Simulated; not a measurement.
## How long does this run take?

```yaml
crystal:
  lattice:
    - [3.9287978989, 2.2682925245, 2.3098882277]
    - [-3.9287978989, 2.2682925245, 2.3098882277]
    - [0.0, -4.536585049, 2.3098882277]
  atoms:
    - { symbol: Li, position: [0.70107333, 0.91556694, 0.40647527] }
    - { symbol: Li, position: [0.59352473, 0.29892667, 0.08443306] }
    - { symbol: Li, position: [0.08443306, 0.59352473, 0.29892667] }
    - { symbol: Li, position: [0.29892667, 0.08443306, 0.59352473] }
    - { symbol: Li, position: [0.40647527, 0.70107333, 0.91556694] }
    - { symbol: Li, position: [0.91556694, 0.40647527, 0.70107333] }
    - { symbol: Te, position: [0.0, 0.0, 0.0] }
    - { symbol: O, position: [0.77937806, 0.67663667, 0.06439369] }
    - { symbol: O, position: [0.93560631, 0.22062194, 0.32336333] }
    - { symbol: O, position: [0.32336333, 0.93560631, 0.22062194] }
    - { symbol: O, position: [0.22062194, 0.32336333, 0.93560631] }
    - { symbol: O, position: [0.06439369, 0.77937806, 0.67663667] }
    - { symbol: O, position: [0.67663667, 0.06439369, 0.77937806] }
kpoints:
  mp_grid: { grid: [4, 4, 4] }
scf:
  occupations: { method: fermi_dirac, width: 0.02 }
hamiltonian:
  xc: pbe
  pseudopotentials: { kind: paw }
output:
  forces: true
  stress: true
  populations: true
  efg:
    quadrupole_moments_barn: { Li: -0.0401, O: -0.02558 }
    contact_densities: true
relax:
  f_tol: 0.02
  max_steps: 60
```

```sh
dft run input.yaml --threads 1 --pin off --max-ram 2560MiB --backend cpu --events-out ev --progress --plain --runs-dir out
```

It runs on 1 thread of Arm Neoverse V1 (aarch64; 8 cores open to the job, memory cap 2.5 GiB, no GPU), a shared host with a load of 0.5 a core.

Question: How much time and memory should be set aside?

Answer: About 27 s of wall time (28 s of CPU time) and 0.46 GiB. The run holds 70 valence electrons in 48 bands, about 2461 plane waves a k-point and 14 irreducible k-points, and took 26 SCF iterations, over 5 ionic steps. Times on a shared host vary by tens of per cent.
